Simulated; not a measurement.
Debugging a calculation of Al$_{3}$Ru$_{2}$

The input below was meant for crystalline Al$_{3}$Ru$_{2}$, with PBEsol, plane waves and PAW.

```yaml
crystal:
  lattice:
    - [-1.538900875, 1.538900875, 7.14310203]
    - [1.538900875, -1.538900875, 7.14310203]
    - [1.538900875, 1.538900875, -7.14310203]
  atoms:
    - { symbol: Al, position: [0.0, 0.0, 0.0] }
    - { symbol: Al, position: [0.80618462, 0.80618462, 0.0] }
    - { symbol: Al, position: [0.19381538, 0.19381538, 0.0] }
    - { symbol: Ru, position: [0.60586857, 0.60586857, 0.0] }
    - { symbol: Ru, position: [0.39413143, 0.39413143, 0.0] }
basis:
  ecutwfc: 420
kpoints:
  mp_grid: { grid: [16, 16, 16] }
hamiltonian:
  xc: pbesol
scf:
  occupations: { method: gaussian, width: 0.1 }
  n_extra_bands: 0
output:
  forces: true
  stress: true
  eigenvalues: true
```

Command:

```bash
dft run input.yaml --threads 1 --pin off --max-ram 2560MiB --backend cpu --events-out ev --progress --plain --runs-dir out
```

From the log:

```text
Error: inconsistent input (scf.n_extra_bands, scf.occupations.method): n_bands = 21 leaves no empty band above the 21 bands per channel that the deck's 41 electrons occupy, and the occupations search for the Fermi level (a smearing at a finite width, or tetrahedra): a level found among occupied bands alone can fill a metal as an insulator …
```

**Question.** What is the cause?
A. No spin polarisation on a magnet
B. Cartesian positions typed as fractional ones
C. No empty bands beside a smearing
D. Starting moments far too small
E. Lattice vectors converted from bohr twice

**Answer.** C. A smearing spreads electrons over states above the Fermi level, and these must be among the bands solved. The cure is more bands.

Mended input, as a difference:

```diff
 scf:
-  n_extra_bands: 0
```

The mended run converges, with a pressure of -1.03 GPa, no gap.

The mended run took 30 s on 1 thread of Arm Neoverse V2, on a shared host, peak memory 0.64 GiB.